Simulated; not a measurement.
Level of theory: DFT PBE, scalar-relativistic, plane waves, PAW. All cells share a 420 eV cutoff and Γ-centred k meshes spaced at most about 0.3 Å⁻¹ (about 0.25 or finer for metals, 2π included). No spin polarisation.

These are static total energies at zero pressure.

Compare these two cells of SrGaSiH, each relaxed at this level.

1.

Space group P4/nmm:1 (No. 129). a = 4.205 Å, b = 4.205 Å, c = 8.666 Å, α = 90.00°, β = 90.00°, γ = 90.00°
```json
{"atom": "Sr", "site": "2c", "symmetry": "4mm", "x": "0.5000", "y": "0.0000", "z": "0.1485"}
{"atom": "Ga", "site": "2b", "symmetry": "-4m2", "x": "0.0000", "y": "0.0000", "z": "0.5000"}
{"atom": "Si", "site": "2c", "symmetry": "4mm", "x": "0.5000", "y": "0.0000", "z": "0.6745"}
{"atom": "H", "site": "2a", "symmetry": "-4m2", "x": "0.0000", "y": "0.0000", "z": "0.0000"}
```

2.

Space group P3m1 (No. 156). a = 4.191 Å, b = 4.191 Å, c = 4.994 Å, α = 90.00°, β = 90.00°, γ = 120.00°
| atom | site | symmetry | x | y | z |
| --- | --- | --- | --- | --- | --- |
| Sr | 1a | 3m. | 0.0000 | 0.0000 | 0.9992 |
| Ga | 1c | 3m. | 0.6667 | 0.3333 | 0.5491 |
| Si | 1b | 3m. | 0.3333 | 0.6667 | 0.4446 |
| H | 1c | 3m. | 0.6667 | 0.3333 | 0.9040 |

Problem. Which is lower in energy, and by how much?

Solution. Cell 2 is lower, by 69 meV/atom. Cell 1 has space group P4/nmm (No. 129), 19.2 Å³/atom and no gap on its mesh; cell 2 has space group P3m1 (No. 156), 19.0 Å³/atom and a gap of 0.47 eV. Counting H or Si atoms around Ga and Sr (for each partner element, those within 1.25 times its shortest distance or 1.15 times the sum of covalent radii, where it is the nearest in units of that sum or under 1.3; a plus sign parts groups by distance over the sum of covalent radii), cell 1 has Sr 8+1, Ga 4 and cell 2 has Sr 9, Ga 4. In cell 1, around Sr lie 4 H at 2.47 Å, 4 Si at 3.35 Å, 4 Ga at 3.70 Å, 4 Sr at 3.93 Å and 1 Si at 4.11 Å; Ga is surrounded by 4 Si at 2.59 Å and 4 Ga at 2.97 Å; around Si lie 4 Ga at 2.59 Å and 4 Sr at 3.35 Å; H is surrounded by 4 Sr at 2.47 Å. In cell 2, Sr is surrounded by 3 H at 2.47 Å, 3 Si at 3.29 Å, 3 Ga at 3.30 Å, 3 Ga at 3.66 Å and 3 Si at 3.68 Å; Ga has 1 H at 1.77 Å, 3 Si at 2.48 Å, 1 H at 3.22 Å and 3 Sr at 3.30 Å; around Si lie 3 Ga at 2.48 Å and 3 Sr at 3.29 Å; around H lie 1 Ga at 1.77 Å and 3 Sr at 2.47 Å. Origin: cell 1, invented; cell 2, reached from a cell as deposited in COD. Checks on cell 2: no imaginary mode on a 2×2×2 q mesh.

Kohn–Sham gaps at this level usually fall short of measured ones. With hydrogen, zero-point motion can shift such differences by 10 meV/atom or more. Cells relaxed within their symmetry can be saddle points.
